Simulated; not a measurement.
**TiAs under changes of volume**

One of the cells (17.663 Å³/atom); the others are scaled copies at fixed shape and fractional positions:

```xyz
4
Lattice="3.6802 0.0000 0.0000 -1.8401 3.1871 0.0000 0.0000 0.0000 6.0237" Properties=species:S:1:pos:R:3 pbc="T T T"
As    0.0000    2.1248    1.5059
As    1.8401    1.0624    4.5178
Ti    0.0000    0.0000    0.0000
Ti    0.0000    0.0000    3.0118
```

The cell is a database's computed one.

* Program: an electronic-structure code
* Functional: PBEsol
* Potentials or basis: built-in PAW
* Cutoff: 420 eV (not typed: the program's choice for these potentials)
* k mesh: 8 × 8 × 5
* Occupations: fermi-dirac, width 0.05 eV
* Spin: no spin polarisation

| volume (Å³/atom) | energy over the lowest point (meV/atom) | pressure (GPa) |
| --- | --- | --- |
| 16.603 | 7.12 | 4.6 |
| 16.957 | 0.43 | 1.6 |
| 17.310 | 0.00 | -1.1 |
| 17.663 | 5.19 | -3.5 |
| 18.017 | 15.42 | -5.7 |
| 18.370 | 30.18 | -7.6 |
| 18.723 | ? | ? |

Q: What does the run at 18.723 Å³/atom give?

A: Energy over the lowest point 48.99 meV/atom; pressure -9.4 GPa.

Worked out: A Birch-Murnaghan fit of order 3 (a polynomial in V^(-2/3)) to the other rows has its minimum at 17.16 Å³/atom with B0 = V·E''(V) = 129 GPa and B' = 4.2 at fixed shape and positions, which overstates the stiffness. It gives 49.00 meV/atom at 18.723 Å³/atom, against the run's 48.99, and -dE/dV = -9.4 GPa, against -9.4.

Energies are extrapolated to zero smearing.

Caveats: the PAW data sets come from PBE, with cores solved anew for the run's functional, which leaves a small shift of forces and pressure.

Run times: 7 timed runs behind this (PBEsol single point; inputs of 4 atoms) took 2.4 to 4 s of wall time each (median 2.9 s), on one thread of Intel Xeon at 2.3 GHz. Launch command: `dft run input.yaml --threads 1 --pin off --max-ram 3584MiB --backend cpu --events-out ev --progress --plain --runs-dir out`. The hosts were shared, so the times are rough. The program was a development build.
